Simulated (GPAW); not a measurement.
# Ge (Fd-3m) in GPAW: settings compared

Aim: see how the results for Ge move with the level of theory and the settings. Levels: M06-L, OLYP, PW91, OLYP+D4, GLLB-SC. Tasks: equation of state, band structure.

All numbers are computed with GPAW 26.7.0; they aren't measurements. Logs are shortened: lines on timing, memory, paths and dates and some standing lists are left out, and cuts for length are marked. The log counts tension as positive stress, the text compression.

**Measured values to compare with.**

From “Temperature-dependent photoluminescence in Ge: experiment and theory”, 2020, arxiv:2003.00143, for a bulk crystal of Ge at 0 K: band gap 0.744 eV (indirect).

“Sub-monolayer structures of Ag overlayers on Ge(111): experimental observations and first-principles study”, 2019, arxiv:1908.00180 quotes, for a bulk crystal of Ge: bulk modulus 75.8 GPa.

From “Electronic and optical properties of SixGe1-x-ySny alloys lattice-matched to Ge”, 2021, arxiv:2109.02782, for a bulk crystal of Ge at 300 K: band gap 0.807 eV (direct).

How close the calculation comes is told below.

**1. Starting point**

It takes space group Fd-3m (No. 227, cubic). Conventional cell: a = 5.658 Å, b = 5.658 Å, c = 5.658 Å, α = 90.00°, β = 90.00°, γ = 90.00°. Ge (site symmetry -43m) has 4 Ge at 2.45 Å as nearest neighbours.

**2. Equation of state, M06-L**

Contents of run.py:

```python
from ase.eos import EquationOfState
from ase.io import Trajectory, read
from ase.units import GPa
from gpaw import GPAW, PW

atoms = read('Ge.cif')

traj = Trajectory('eos.traj', 'w')
volumes, energies = [], []
for x in [0.94, 0.96, 0.98, 1.0, 1.02, 1.04, 1.06]:
    a = atoms.copy()
    a.set_cell(atoms.cell * x**(1 / 3), scale_atoms=True)
    calc = GPAW(mode=PW(600),
                xc='M06-L',
                kpts={'size': (8, 8, 8), 'gamma': True},
                occupations={'name': 'fermi-dirac', 'width': 0.05},
                nbands=11,
                convergence={'density': 1e-05, 'energy': 1e-05},
                maxiter=150,
                txt=f'eos-{x:.2f}.txt')
    a.calc = calc
    energies.append(a.get_potential_energy(force_consistent=True))
    volumes.append(a.get_volume())
    p = -a.get_stress()[:3].mean() / GPa
    calc.write(f'eos-{x:.2f}.gpw')
    traj.write(a)
    print(f'{x:.2f} {volumes[-1]:10.4f} A^3 {energies[-1]:14.6f} eV {p:9.3f} GPa', flush=True)

v0, e0, B = EquationOfState(volumes, energies, eos='birchmurnaghan').fit()
print(f'V0 = {v0:.4f} A^3, E0 = {e0:.6f} eV, B0 = {B / GPa:.2f} GPa')
```

Contents of Ge.cif:

```cif
data_Ge
_cell_length_a 4.00068289
_cell_length_b 4.00068289
_cell_length_c 4.00068289
_cell_angle_alpha 60.00000000
_cell_angle_beta 60.00000000
_cell_angle_gamma 60.00000000
_space_group_name_H-M_alt 'P1'
_space_group_name_Hall 'P 1'
_space_group_IT_number 1
loop_
_space_group_symop_operation_xyz
'x,y,z'
loop_
_atom_site_label
_atom_site_type_symbol
_atom_site_symmetry_multiplicity
_atom_site_Wyckoff_symbol
_atom_site_fract_x
_atom_site_fract_y
_atom_site_fract_z
_atom_site_occupancy
Ge1 Ge 1 a 0.7500000000 0.7500000000 0.7500000000 1
Ge2 Ge 1 a 0.5000000000 0.5000000000 0.5000000000 1
```

Potentials or basis: GPAW PAW data sets (gpaw-data 1.2.1), pw.

Run with:

```console
> OMP_NUM_THREADS=1 python run.py
```

What it wrote:

```text
__  _  _
 | _ |_)|_||  |
 |__||  | ||/\| - 26.7.0

Input parameters:
  mode=PW(ecut=600.0),
  convergence={'density': 1e-05, 'energy': 1e-05},
  kpts=MonkhorstPack(size=(8, 8, 8), gamma=True),
  maxiter=150,
  nbands=11,
  occupations=Occupations(name='fermi-dirac', width=0.05),
  xc=XC(name='M06-L')

Diagonalizing LCAO Hamiltonian
Converting LCAO to pw mode

             Ge
       Ge

Atoms  # Å, Bohr magnetons
|   | symbol |        x |        y |        z |    initial magnetic moments |
|---|--------|----------|----------|----------|-----------------------------|
| 0 |     Ge | 5.878520 | 3.393965 | 2.399896 | ( 0.0000,  0.0000,  0.0000) |
| 1 |     Ge | 3.919013 | 2.262643 | 1.599931 | ( 0.0000,  0.0000,  0.0000) |

Unit cell  # Å
| periodic |        x |        y |        z |  lengths |    angles |
|----------|----------|----------|----------|----------|-----------|
|      yes | 3.919013 | 0.000000 | 0.000000 | 3.919013 | 60.000000 |
|      yes | 1.959507 | 3.393965 | 0.000000 | 3.919013 | 60.000000 |
|      yes | 1.959507 | 1.131322 | 3.199861 | 3.919013 | 60.000000 |

Number of symmetries: 24
Symmetry operations  # r_c * U_cc + t_c -> r_c
|    | kind |            matrix            |
|----|------|------------------------------|
|  0 |  E   |  1, 0, 0,  0, 1, 0,  0, 0, 1 |
|  1 |  σ   |  1, 0, 0,  0, 0, 1,  0, 1, 0 |
|  2 |  σ   |  1, 0,-1,  0, 1,-1,  0, 0,-1 |
|  3 |  C3  |  1, 0,-1,  0, 0,-1,  0, 1,-1 |
|  4 |  C3  |  1,-1, 0,  0,-1, 1,  0,-1, 0 |
|  5 |  σ   |  1,-1, 0,  0,-1, 0,  0,-1, 1 |
|  6 |  σ   |  0, 1, 0,  1, 0, 0,  0, 0, 1 |
|  7 |  C3  |  0, 1, 0,  0, 0, 1,  1, 0, 0 |
|  8 |  C2  |  0, 1,-1,  1, 0,-1,  0, 0,-1 |
|  9 |  S4  |  0, 1,-1,  0, 0,-1,  1, 0,-1 |
| 10 |  C3  |  0, 0, 1,  1, 0, 0,  0, 1, 0 |
| 11 |  σ   |  0, 0, 1,  0, 1, 0,  1, 0, 0 |
| 12 |  S4  |  0, 0,-1,  1, 0,-1,  0, 1,-1 |
| 13 |  C3  |  0, 0,-1,  0, 1,-1,  1, 0,-1 |
| 14 |  S4  |  0,-1, 1,  1,-1, 0,  0,-1, 0 |
| 15 |  C2  |  0,-1, 1,  0,-1, 0,  1,-1, 0 |
| 16 |  C3  |  0,-1, 0,  1,-1, 0,  0,-1, 1 |
| 17 |  S4  |  0,-1, 0,  0,-1, 1,  1,-1, 0 |
| 18 |  S4  | -1, 1, 0, -1, 0, 1, -1, 0, 0 |
| 19 |  C3  | -1, 1, 0, -1, 0, 0, -1, 0, 1 |
| 20 |  C3  | -1, 0, 1, -1, 1, 0, -1, 0, 0 |
| 21 |  S4  | -1, 0, 1, -1, 0, 0, -1, 1, 0 |
| 22 |  σ   | -1, 0, 0, -1, 1, 0, -1, 0, 1 |
| 23 |  C2  | -1, 0, 0, -1, 0, 1, -1, 1, 0 |

BZ-sampling:
  Number of BZ points: 512
  Number of IBZ points: 29

  Monkhorst-Pack size: [8, 8, 8]
  Monkhorst-Pack shift: [0.0625, 0.0625, 0.0625]

K-points  # in reciprocal-cell coordinates
|     |                                coordinates |     weight |
|-----|--------------------------------------------|------------|
|   0 | (  0.00000000,   0.00000000,   0.00000000) | 0.00195312 |
|   1 | (  0.12500000,   0.12500000,   0.00000000) | 0.01171875 |
|   2 | (  0.12500000,   0.12500000,   0.12500000) | 0.01562500 |
|   3 | (  0.25000000,   0.12500000,   0.12500000) | 0.02343750 |
|   4 | (  0.25000000,   0.25000000,   0.00000000) | 0.01171875 |
|   5 | (  0.25000000,   0.25000000,   0.12500000) | 0.04687500 |
|   6 | (  0.25000000,   0.25000000,   0.25000000) | 0.01562500 |
|   7 | (  0.37500000,   0.25000000,  -0.37500000) | 0.04687500 |
|   8 | (  0.37500000,   0.25000000,   0.12500000) | 0.04687500 |
|   9 | (  0.37500000,   0.25000000,   0.25000000) | 0.04687500 |
| ... |                                            |            |
|  28 | (  0.50000000,   0.50000000,   0.50000000) | 0.00781250 |

Plane wave coefficients: 1433
Cutoff: 600.0 eV

Spin-components: 1 (collinear spins)
Bands:           11
Projectors:      10
Spin-degeneracy: 2
Datatype:        complex128

Parallelization:
  kpt:    1
  domain: 1
  band:   1

Density:
  Valence electrons: 8.0
  Components: 1
  Grid points: [24 24 24]
  Charge: 0.0  # |e|

Potential:
  Grid points: [24 24 24]

species:
  Ge:
    name:    Germanium
    Z:       32.0
    valence: 4
    core:    28
    charge:  0.0  # [|e|]
    compensation charges:
      type: gauss
      rc: 0.32  # [Å]
      lmax: 2
    cutoffs:
      filter: 1.77  # [Å]
      core: 3.42  # [Å]
    projectors
    | kind |    occ | energy [eV] | rcut [Å] |
    |------|--------|-------------|----------|
    |   4s |  2.000 |     -11.726 |    1.005 |
    |   4p |  2.000 |      -3.896 |    1.005 |
    |    s |        |      15.485 |    1.005 |
    |    p |        |      23.315 |    1.005 |
    |    d |        |       0.000 |    1.005 |

    Using partial waves for Ge as LCAO basis

Reference energy: -114195.275705  # eV

eigensolver:
  PPCG
  Converge bands: occupied
  niter=2

density mixing:
  MSR1-Mixer
  Pratt-step length: 0.05
  Maximum mixing coefficient: 0.75
  Old densities: 10
  SVD Regularization: 0.005
  Good broyden scale: 1.0
  Trust region scale: 1.0
  Backstep threshold: 4.0
  History deletion threshold: 6.0
  Fourier metric: weight=20.0, sigma=0.015

occupation numbers:
  Fermi-Dirac:
    width: 0.0500  # eV

poisson solver:
  ecut: 4800.0  # eV

xc functional:
  name: M06-L with 2 nearest neighbor stencil

convergence criteria:
[... 6 lines left out ...]
|iter     | |      energy | eigst |  dens |
|---------|-|-------------|-------|-------|
|iter:   1| |  -18.688357 | +1.49 |       |
|iter:   2| |  -19.994416 | +0.38 | -0.91 |
|iter:   3| |  -20.243986 | -0.81 | -0.92 |
|iter:   4| |  -20.326690 | -1.48 | -1.03 |
|iter:   5| |  -20.360349 | -2.05 | -1.54 |
|iter:   6| |  -20.366026 | -3.09 | -1.95 |
|iter:   7| |  -20.371026 | -3.00 | -2.42 |
|iter:   8| |  -20.377392 | -2.96 | -2.70 |
|iter:   9| |  -20.407855 | -2.22 | -2.65 |
|iter:  10| |  -20.372562 | -2.81 | -2.41 |
|iter:  11| |  -20.371980 | -4.67 | -3.45 |
|iter:  12| |  -20.371567 | -4.51 | -3.42 |
|iter:  13| |  -20.371590 | -5.48 | -3.85 |
|iter:  14| |  -20.371578c| -6.09 | -4.33 |
|iter:  15| |  -20.371578c| -6.84 | -4.75 |
|iter:  16| |  -20.371578c| -7.75c| -4.75 |
|iter:  17| |  -20.371578c| -8.84c| -5.61c|

Converged in 17 steps
Energy contributions relative to reference atoms: (reference = -114195.275705)

Energy contributions:
  Kinetic:          31.009289
  Coulomb:         -26.911310
  Zero:              0.210526
  External:          0.000000
  Xc:              -24.680067
  Entropy:          -0.000030
  Spinorbit:         0.000000
  ----------------------------
  Free energy:     -20.371592
  Extrapolated:    -20.371578

dipole moment: (5.331182, 3.077959, 2.176446)  # |e|*Ang

Fermi level: 7.099
Eigenvalues  # (at kpt = [0.000, 0.000, 0.000])
| band index |      eig [eV] | occ [0-2] |
|------------|---------------|-----------|
|          0 |        -6.784 |     2.000 |
|          1 |         6.815 |     1.993 |
|          2 |         6.815 |     1.993 |
|          3 |         6.815 |     1.993 |
|          4 |         7.983 |     0.000 |
|          5 |         9.679 |     0.000 |
|          6 |         9.679 |     0.000 |
|          7 |         9.679 |     0.000 |
|          8 |        13.212 |     0.000 |
|          9 |        16.822 |     0.000 |
|         10 |        16.822 |     0.000 |

Gap: 0.609 eV
Transition (v -> c):
  (s=0, k=0, n=3, [0.00, 0.00, 0.00]) -> (s=0, k=12, n=4, [0.38, 0.38, 0.00])
Direct/indirect transitions are different
Direct gap: 1.168 eV
Transition at: (s=0, k=0, n=3, [0.00, 0.00, 0.00])

Stress tensor  # eV/Ang^3
|         x |         y |         z |
|-----------|-----------|-----------|
| -0.055845 |  0.000000 |  0.000000 |
| -0.000000 | -0.055845 |  0.000000 |
|  0.000000 |  0.000000 | -0.055845 |

# Writing to eos-0.94.gpw (mode='')
```

It took 7.3 min on 1 thread of Arm Neoverse V2, shared host; peak memory 0.43 GiB.

What came out:

```
Equilibrium volume : 23.74 Å³/atom (rough: see the caveat)
Bulk modulus       : 59 GPa (rough)
```

Energy against volume, from the lowest point:
| volume (Å³/atom) | energy (meV/atom) |
| --- | --- |
| 21.281 | 60.25 |
| 21.733 | 37.96 |
| 22.186 | 21.84 |
| 22.639 | 10.24 |
| 23.092 | 3.14 |
| 23.545 | 0.00 |
| 23.997 | 0.20 |

Caveat: the PAW data sets were made with another functional, which shifts forces and pressure a little.

**3. Band structure, OLYP, spin-orbit coupling, no magnetisation**

Contents of run.py:

```python
import numpy as np
from ase import Atoms
from ase.dft.bandgap import bandgap
from ase.io import write
from ase.units import GPa
from gpaw import GPAW, PW, setup_paths
from gpaw.spinorbit import soc_eigenstates

setup_paths.insert(0, '.')

atoms = Atoms(['Ge', 'Ge'],
              cell=[[0.0, 2.82891, 2.82891],
                    [2.82891, 0.0, 2.82891],
                    [2.82891, 2.82891, 0.0]],
              scaled_positions=[[0.75, 0.75, 0.75],
                                [0.5, 0.5, 0.5]],
              pbc=True)

calc = GPAW(mode=PW(600),
            xc='GGA_X_OPTX+GGA_C_LYP',
            kpts={'size': (8, 8, 8), 'gamma': True},
            occupations={'name': 'fermi-dirac', 'width': 0.05},
            nbands=11,
            convergence={'density': 1e-05, 'energy': 1e-05},
            eigensolver='davidson',
            maxiter=150,
            txt='gpaw.txt')
atoms.calc = calc
energy = atoms.get_potential_energy()
forces = atoms.get_forces()
stress = atoms.get_stress()
calc.write('gs.gpw')
write('result.traj', atoms)
print(f'Energy: {energy:.6f} eV')
print('Forces (eV/A):')
print(forces.round(4))
print('Stress (GPa):', (stress / GPa).round(3))
print('Fermi level:', round(calc.get_fermi_level(), 4), 'eV')
print(f'Gap: {bandgap(calc)[0]:.4f} eV, direct: {bandgap(calc, direct=True)[0]:.4f} eV')

path = atoms.cell.bandpath('GXWKGLUWLK,UX', npoints=60, eps=1e-4)
bs_calc = calc.fixed_density(kpts=path, symmetry='off', nbands=21,
                             convergence={'bands': 'CBM+6.0', 'eigenstates': 1e-6}, txt='bands.txt')
bs = bs_calc.band_structure()
bs.write('bs.json')
print(f'Gap on the path: {bandgap(bs_calc)[0]:.4f} eV')

soc = soc_eigenstates(bs_calc, theta=0, phi=0)
np.savetxt('soc_bands.dat', soc.eigenvalues(), fmt='%.4f')
mesh = soc_eigenstates('gs.gpw', theta=0, phi=0)
np.savetxt('soc_mesh.dat', mesh.eigenvalues(), fmt='%.4f')
print('Fermi level with spin-orbit coupling:', round(mesh.fermi_level, 4), 'eV')
```

Potentials or basis: PAW data sets generated in the run's folder for this functional, pw.

Run with:

```console
> gpaw-setup -f GGA_X_OPTX+GGA_C_LYP Ge
> OMP_NUM_THREADS=1 python run.py
```

gpaw.txt:

```text
__  _  _
 | _ |_)|_||  |
 |__||  | ||/\| - 26.7.0

Input parameters:
  mode=PW(ecut=600.0),
  convergence={'density': 1e-05, 'energy': 1e-05},
  eigensolver=Davidson(niter=2),
  kpts=MonkhorstPack(size=(8, 8, 8), gamma=True),
  maxiter=150,
  nbands=11,
  occupations=Occupations(name='fermi-dirac', width=0.05),
  xc=XC(name='GGA_X_OPTX+GGA_C_LYP')

Diagonalizing LCAO Hamiltonian
Converting LCAO to pw mode

           Ge

       Ge

Atoms  # Å, Bohr magnetons
|   | symbol |        x |        y |        z |    initial magnetic moments |
|---|--------|----------|----------|----------|-----------------------------|
| 0 |     Ge | 4.243365 | 4.243365 | 4.243365 | ( 0.0000,  0.0000,  0.0000) |
| 1 |     Ge | 2.828910 | 2.828910 | 2.828910 | ( 0.0000,  0.0000,  0.0000) |

Unit cell  # Å
| periodic |        x |        y |        z |  lengths |    angles |
|----------|----------|----------|----------|----------|-----------|
|      yes | 0.000000 | 2.828910 | 2.828910 | 4.000683 | 60.000000 |
|      yes | 2.828910 | 0.000000 | 2.828910 | 4.000683 | 60.000000 |
|      yes | 2.828910 | 2.828910 | 0.000000 | 4.000683 | 60.000000 |

Number of symmetries: 24
Symmetry operations  # r_c * U_cc + t_c -> r_c
|    | kind |            matrix            |
|----|------|------------------------------|
|  0 |  E   |  1, 0, 0,  0, 1, 0,  0, 0, 1 |
|  1 |  σ   |  1, 0, 0,  0, 0, 1,  0, 1, 0 |
|  2 |  σ   |  1, 0,-1,  0, 1,-1,  0, 0,-1 |
|  3 |  C3  |  1, 0,-1,  0, 0,-1,  0, 1,-1 |
|  4 |  C3  |  1,-1, 0,  0,-1, 1,  0,-1, 0 |
|  5 |  σ   |  1,-1, 0,  0,-1, 0,  0,-1, 1 |
|  6 |  σ   |  0, 1, 0,  1, 0, 0,  0, 0, 1 |
|  7 |  C3  |  0, 1, 0,  0, 0, 1,  1, 0, 0 |
[... 125 lines left out ...]
|---------|-|-------------|-------|-------|
|iter:   1| |   -7.740456 | -0.45 |       |
|iter:   2| |   -7.746094 | -2.59 | -0.90 |
|iter:   3| |   -7.782845 | -2.43 | -0.92 |
|iter:   4| |   -7.792437 | -3.11 | -1.52 |
|iter:   5| |   -7.793863 | -4.04 | -2.24 |
|iter:   6| |   -7.794029 | -4.94 | -2.84 |
|iter:   7| |   -7.794046 | -5.79 | -3.43 |
|iter:   8| |   -7.794047c| -6.94 | -4.23 |
|iter:   9| |   -7.794047c| -7.44c| -4.57 |
|iter:  10| |   -7.794047c| -9.07c| -5.45c|

Converged in 10 steps
Energy contributions relative to reference atoms: (reference = -114243.957061)

Energy contributions:
  Kinetic:          25.286245
  Coulomb:         -22.155984
  Zero:             -0.013046
  External:          0.000000
  Xc:              -10.911171
  Entropy:          -0.000182
  Spinorbit:         0.000000
  ----------------------------
  Free energy:      -7.794138
  Extrapolated:     -7.794047

dipole moment: (3.663237, 3.663237, 3.663237)  # |e|*Ang

Fermi level: 6.332
Eigenvalues  # (at kpt = [0.000, 0.000, 0.000])
| band index |      eig [eV] | occ [0-2] |
|------------|---------------|-----------|
|          0 |        -6.494 |     2.000 |
|          1 |         6.166 |     1.929 |
|          2 |         6.166 |     1.929 |
|          3 |         6.166 |     1.929 |
|          4 |         6.455 |     0.156 |
|          5 |         8.762 |     0.000 |
|          6 |         8.762 |     0.000 |
|          7 |         8.762 |     0.000 |
|          8 |        13.347 |     0.000 |
|          9 |        15.502 |     0.000 |
|         10 |        15.916 |     0.000 |

Gap: 0.289 eV
Transition (v -> c):
  (s=0, k=0, n=3, [0.00, 0.00, 0.00]) -> (s=0, k=0, n=4, [0.00, 0.00, 0.00])
No difference between direct/indirect transitions

Forces  # eV/Ang
|        x |       y |        z |
|----------|---------|----------|
| -0.00000 | 0.00000 | -0.00000 |  # Ge   0
|  0.00000 | 0.00000 |  0.00000 |  # Ge   1

Stress tensor  # eV/Ang^3
|         x |         y |         z |
|-----------|-----------|-----------|
| -0.027977 |  0.000000 |  0.000000 |
|  0.000000 | -0.027977 | -0.000000 |
|  0.000000 | -0.000000 | -0.027977 |

# Writing to gs.gpw (mode='')
```

Run time: 24 s. Hardware: 1 thread of Arm Neoverse V2, shared host; peak memory 0.23 GiB.

What came out:

```
Free energy             : -7.7941 eV
Pressure                : 4.5 GPa
Band gap on the k mesh  : 0.19 eV, direct
Band gap along the path : 0.19 eV, direct
```

Levels at the corners of the path, in eV from the valence-band top:
```csv
point,band 4,band 5,band 6,band 7,band 8,band 9,band 10,band 11,band 12,band 13
Γ,-0.30,0.00,0.00,0.00,0.00,0.19,0.19,2.35,2.35,2.57
X,-8.91,-3.14,-3.14,-3.14,-3.14,0.92,0.92,0.92,0.92,9.50
W,-8.81,-3.95,-3.95,-3.87,-3.87,4.28,4.28,4.42,4.42,4.87
K,-8.32,-4.33,-4.33,-2.71,-2.71,1.31,1.31,4.18,4.18,7.28
Γ,-0.30,0.00,0.00,0.00,0.00,0.19,0.19,2.35,2.35,2.57
L,-7.58,-1.59,-1.59,-1.41,-1.41,0.32,0.32,3.68,3.68,3.77
U,-8.32,-4.33,-4.33,-2.71,-2.71,1.31,1.31,4.18,4.18,7.28
W,-8.81,-3.95,-3.95,-3.87,-3.87,4.28,4.28,4.42,4.42,4.87
L,-7.58,-1.59,-1.59,-1.41,-1.41,0.32,0.32,3.68,3.68,3.77
K,-8.32,-4.33,-4.33,-2.71,-2.71,1.31,1.31,4.18,4.18,7.28
U,-8.32,-4.33,-4.33,-2.71,-2.71,1.31,1.31,4.18,4.18,7.28
X,-8.91,-3.14,-3.14,-3.14,-3.14,0.92,0.92,0.92,0.92,9.50
```

Caveat: spin-orbit coupling was added after a scalar SCF, so levels and gaps hold it while energy, forces, pressure and moments don't; this program's spin-orbit splittings come out too wide for heavy elements.

[end of part 1 of 2]
